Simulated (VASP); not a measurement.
Wanted: the native input for a VASP 6.6.1 run.

```yaml
Task: single point
Functional: PBE0(alpha)
Potentials_or_basis: VASP PAW PBE potentials, release 64 (O, Li_sv)
Cutoff: 520 eV
k_mesh: 5 × 5 × 6
Occupations: fermi-dirac, width 0.05 eV
Spin: no spin polarisation
Share_of_exact_exchange: 0.25
Grid_for_exact_exchange_PRECFOCK: Fast
Exchange_at_q_=_0: truncated
Further_INCAR_settings: ALGO = Normal; EDIFF = 1e-06
```

LiO:

```xyz
2
Lattice="2.6716 0.0000 0.0000 0.0000 2.6716 0.0000 0.0000 0.0000 2.1319" Properties=species:S:1:pos:R:3 pbc="T T T"
O     1.3358    1.3358    1.0659
Li    0.0000    0.0000    0.0000
```

The cell comes from a database or a generator and needn't be the stable form of this composition.

These files were run (other wordings do the same):

POSCAR

```
LiO
1.0
    2.6716060000      0.0000000000      0.0000000000
    0.0000000000      2.6716060000      0.0000000000
    0.0000000000      0.0000000000      2.1318820000
O Li
1 1
Direct
    0.5000000000      0.5000000000      0.5000000000
    0.0000000000      0.0000000000      0.0000000000
```

INCAR.step1

```
  ALGO = Normal
  EDIFF = 1E-5
  ENCUT = 520
  GGA = PE
  ISIF = 2
  ISMEAR = -1
  LASPH = T
  LREAL = F
  LWAVE = T
  NELM = 100
  PREC = Accurate
  SIGMA = 0.05
```

INCAR.step2

```
  AEXX = 0.25
  ALGO = Normal
  EDIFF = 1E-6
  ENCUT = 520
  GGA = PE
  HFRCUT = -1
  ISIF = 2
  ISMEAR = -1
  ISTART = 1
  LASPH = T
  LCHARG = F
  LHFCALC = T
  LREAL = F
  LWAVE = F
  NELM = 100
  PREC = Accurate
  PRECFOCK = Fast
  SIGMA = 0.05
```

KPOINTS

```
k-points
0
Gamma
  5 5 6
```

Potentials or basis: VASP PAW PBE potentials, release 64 (O, Li_sv).

Launch:

```console
$ cat potpaw_PBE.64/O/POTCAR potpaw_PBE.64/Li_sv/POTCAR > POTCAR
$ cp INCAR.step1 INCAR
$ mpirun -np 1 vasp_std > vasp.out
$ cp INCAR.step2 INCAR
$ mpirun -np 1 vasp_std > vasp.out
```

It gave:

- Band gap on the k mesh: none (metal or under the smearing width)

Caveat: the k mesh is coarse (spacing up to 0.49 Å⁻¹), so the values aren't converged, least of all with exact exchange; an odd number of electrons without spin polarisation forces a metal; a magnetic or distorted state may lie lower.

Wall time 49 s on 1 thread of Intel(R) Xeon(R) 6975P-C (Granite Rapids), with other jobs on the host, peak memory 0.11 GiB.
